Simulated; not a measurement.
**Structure relaxation of Zr5Ir3**

These are results of an electronic-structure code, DFT PBE, scalar-relativistic, plane waves, PAW, not measurements.

The start is a database structure of Zr5Ir3, space group P6_3/mcm (No. 193).

The final relaxation ran on this input, with the default PAW datasets:

```yaml
crystal:
  lattice:
    - [8.042649595, 0.0, 0.0]
    - [-4.0213247975, 6.965138863, 0.0]
    - [0.0, 0.0, 5.52127897]
  atoms:
    - { symbol: Zr, position: [0.33333333, 0.66666667, 0.5] }
    - { symbol: Zr, position: [0.66666667, 0.33333333, 0.5] }
    - { symbol: Zr, position: [0.66666667, 0.33333333, 0.0] }
    - { symbol: Zr, position: [0.33333333, 0.66666667, 0.0] }
    - { symbol: Zr, position: [0.75700087, 0.0, 0.25] }
    - { symbol: Zr, position: [0.0, 0.75700087, 0.25] }
    - { symbol: Zr, position: [0.24299913, 0.24299913, 0.25] }
    - { symbol: Zr, position: [0.24299913, 0.0, 0.75] }
    - { symbol: Zr, position: [0.0, 0.24299913, 0.75] }
    - { symbol: Zr, position: [0.75700087, 0.75700087, 0.75] }
    - { symbol: Ir, position: [0.39737497, 0.0, 0.25] }
    - { symbol: Ir, position: [0.0, 0.39737497, 0.25] }
    - { symbol: Ir, position: [0.60262503, 0.60262503, 0.25] }
    - { symbol: Ir, position: [0.60262503, 0.0, 0.75] }
    - { symbol: Ir, position: [0.0, 0.60262503, 0.75] }
    - { symbol: Ir, position: [0.39737497, 0.39737497, 0.75] }
basis:
  ecutwfc: 420
kpoints:
  mp_grid: { grid: [6, 6, 8] }
hamiltonian:
  xc: pbe
scf:
  occupations: { method: gaussian, width: 0.1 }
output:
  forces: true
  stress: true
  eigenvalues: true
relax:
  adjacent_minimum: "off"
  f_tol: 0.01
  max_steps: 80
  cell: { stress_tol: 0.05 }
```

Launched as:

```bash
dft run input.yaml --threads 1 --pin off --max-ram 2560MiB --backend cpu --events-out ev --progress --plain --runs-dir out
```

It took 12 min on 1 thread of AMD EPYC 7R43 64-Core Processor (Zen 3), with other jobs on the host, peak memory 1.3 GiB.

End of the output:

```
SCF converged after 8 iterations
Free energy (F): -113462.213324 eV
Harris-Foulkes:  -113462.213324 eV  (|F-HF|=1.46e-11)
Internal energy: -113462.146307 eV  (E = F + TS)
E sigma→0 (E₀):  -113462.179816 eV
Entropy (-TS):   -0.067017 eV (-4.189 meV/atom)
Fermi energy:    17.283697 eV
--- Per-component energies (eV) ---
  E_band       = -1876.031491
  E_kinetic    = 7064.966512
  E_local      = -15758.310370  (includes V_loc(G=0)·N_el)
  E_nonlocal   = 1235.331237
  E_hartree    = 5746.217920
  E_xc         = -3228.702656
  E_vxc        = -3715.281789  (∫ρ·V_xc dr)
  E_paw        = -84879.501265  (= ΣΔE_a)
  E_vpaw       = -2195.173531  (= ΣTr[D̂ρ^β])
  E_aug_tail   = 0.000609  (compensation charges beyond the density's cutoff)
  E_ewald      = -23642.148294
  E_smearing   = -0.067017  (= −TS)
  E_closure    = 0.000000  (closes the sum)
  Σ components = -113462.213324   (vs F -113462.213324, Δ=0.00e0)
--- Forces (eV/Å), atoms counted from 1 ---
  atom   1  Zr     0.00000000     0.00000000     0.00000000
  atom   2  Zr     0.00000000     0.00000000     0.00000000
  atom   3  Zr     0.00000000     0.00000000     0.00000000
  atom   4  Zr     0.00000000     0.00000000     0.00000000
  atom   5  Zr     0.00178180     0.00000000     0.00000000
  atom   6  Zr    -0.00089090     0.00154308     0.00000000
  atom   7  Zr    -0.00089090    -0.00154308     0.00000000
  atom   8  Zr    -0.00178180     0.00000000     0.00000000
  atom   9  Zr     0.00089090    -0.00154308     0.00000000
  atom  10  Zr     0.00089090     0.00154308     0.00000000
  atom  11  Ir    -0.00742230     0.00000000     0.00000000
  atom  12  Ir     0.00371115    -0.00642790     0.00000000
  atom  13  Ir     0.00371115     0.00642790     0.00000000
  atom  14  Ir     0.00742230     0.00000000     0.00000000
  atom  15  Ir    -0.00371115     0.00642790     0.00000000
  atom  16  Ir    -0.00371115    -0.00642790     0.00000000
  max |Σ_I F_I| component: 7.81e-18 eV/Å
--- Stress (GPa, compression-positive) ---
       -0.009612       0.000000       0.000000
        0.000000      -0.009612       0.000000
        0.000000       0.000000      -0.034573
  P = ⅓ Tr σ = -0.0179 GPa (-0.179 kbar)
--- Relaxed structure (4 steps of the walk, 3 accepted, 1 SCFs on fresh bases) ---
  F+E_penalty+E_count = -113462.21332403 eV   max|allowed force component| = 7.422e-3 eV/Å   (the final SCF, on the basis selected at the relaxed cell)
  cell:  # Å, volume = 311.7262 Å³
    - [8.070300, 0.000000, 0.0]
    - [-4.035150, 6.989085, 0.0]
    - [0.0, 0.0, 5.526668]
  atoms:
    - { symbol: Zr, position: [0.333333, 0.666667, 0.500000] }
    - { symbol: Zr, position: [0.666667, 0.333333, 0.500000] }
    - { symbol: Zr, position: [0.666667, 0.333333, 0.000000] }
    - { symbol: Zr, position: [0.333333, 0.666667, 0.000000] }
    - { symbol: Zr, position: [0.757591, 0.000000, 0.250000] }
    - { symbol: Zr, position: [0.000000, 0.757591, 0.250000] }
    - { symbol: Zr, position: [0.242409, 0.242409, 0.250000] }
    - { symbol: Zr, position: [0.242409, 0.000000, 0.75] }
    - { symbol: Zr, position: [0.0, 0.242409, 0.75] }
    - { symbol: Zr, position: [0.757591, 0.757591, 0.75] }
    - { symbol: Ir, position: [0.396938, 0.000000, 0.250000] }
    - { symbol: Ir, position: [0.000000, 0.396938, 0.250000] }
    - { symbol: Ir, position: [0.603062, 0.603062, 0.250000] }
    - { symbol: Ir, position: [0.603062, 0.000000, 0.75] }
    - { symbol: Ir, position: [0.0, 0.603062, 0.75] }
    - { symbol: Ir, position: [0.396938, 0.396938, 0.75] }
```

Total energies depend on the potentials used, so only differences within one code and one set of settings carry meaning.

The result has space group P6_3/mcm (No. 193). Zr on Wyckoff site d (4 atoms of the primitive cell) has 2 Zr at 2.76 Å, 6 Ir at 2.83 Å and 6 Zr at 3.41 Å; Zr on Wyckoff site g (6 atoms of the primitive cell) is coordinated by 5 Ir at 2.80–3.03 Å and 10 Zr at 3.39–3.41 Å; around Ir lie 9 Zr at 2.80–3.03 Å and 2 Ir at 3.23 Å.

Against the elements it lies at -0.75 eV/atom. Energies over the elements count from the elements' standard structures at the same level, with no empirical corrections.

For metals, differences of a few meV/atom aren't resolved. Spin–orbit coupling is left out.

Symmetry constrained the relaxation, so the result can be a saddle point.